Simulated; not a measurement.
An input (plane waves, PAW) for LaCoO3 that has something wrong with it:

```yaml
crystal:
  lattice:
    - [4.6572111021, -2.7460614757, 0.0056468074]
    - [4.6572111021, 2.7460614757, 0.0056468074]
    - [-3.0443504528, 0.0, 4.4690441331]
  atoms:
    - { symbol: La, position: [0.7495904698, 0.2504095302, 0.25] }
    - { symbol: La, position: [0.2504095302, 0.7495904698, 0.75] }
    - { symbol: Co, position: [0.0, 0.5, 0.0], spin: 4.0 }
    - { symbol: Co, position: [0.5, 0.0, 0.5], spin: 4.0 }
    - { symbol: O, position: [0.3071606108, 0.6928393892, 0.25] }
    - { symbol: O, position: [0.6928393892, 0.3071606108, 0.75] }
    - { symbol: O, position: [0.1914492578, 0.2519803808, 0.6913819284] }
    - { symbol: O, position: [0.7480196192, 0.8085507422, 0.8086180716] }
    - { symbol: O, position: [0.8085507422, 0.7480196192, 0.3086180716] }
    - { symbol: O, position: [0.2519803808, 0.1914492578, 0.1913819284] }
basis:
  ecutwfc: 420
  ecutrho_ratio: 4
kpoints:
  mp_grid: { grid: [6, 6, 6] }
hamiltonian:
  xc: pbe
scf:
  occupations: { method: fermi_dirac, width: 0.3 }
  n_extra_bands: 0
  max_iter: 60
output:
  forces: true
  stress: true
magnetization:
  spin_polarized: true
```

Launched as:
```sh
dft run input.yaml --threads 4 --pin off --max-ram 8192MiB --backend cpu --events-out ev --progress --plain --runs-dir out
```

Q: What is wrong with it?

A: Too few bands. Against the sound input: scf.n_extra_bands: 0; scf.occupations: {"method": "gaussian", "width": 0.05} → {"method": "fermi_dirac", "width": 0.3} (the cap on iterations is only a precaution).

What the program printed:

```
Error: inconsistent input (scf.n_extra_bands): n_bands = 46 cannot host the net starting moment |Σ_I m_I| = 8.0000 μB: with N_el = 92 the majority spin channel must hold (N_el + |M|)/2 = 50.0000 electrons at no more than one per band — at least 50 bands (46 bands cap the reachable moment at 2·n_bands − N_el = 0.0000 μB); raise scf.n_extra_bands until at least 50 bands are solved (omitted, it auto-derives to 66)
```

The input was refused before any iteration. Cost: 0.12 s on 4 threads of Intel(R) Xeon(R) Platinum 8259CL CPU @ 2.50GHz (Skylake/Cascade Lake) (shared host), peak memory 0.1 GiB. The run before the change (PBE, 420 eV, 6×6×6 mesh) gave:

| run | P (GPa) | gap on the mesh (eV) | cell moment (μB) | largest force component (eV/Å) |
| --- | --- | --- | --- | --- |
| sound | 0.0 | metal | 2.91 | 0.001 |

The two runs also differ in their start: the sound one had the moments 0.00, 0.00, 1.36, 1.36, 0.00, 0.00, 0.00, 0.00, 0.00, 0.00 μB typed, and went on from the state of an earlier run.

The chain of runs began from a cell as deposited in COD, expanded in volume.

Of that run: The run wasn't fully tested for a lower electronic state. Compounds of this kind are often insulators, Mott or charge-transfer ones with an open 3d shell, so the metal found may come from the functional, which lacks a U or exact exchange, or from the structure. Only parallel moments were tried, so the real magnetic order may be another.
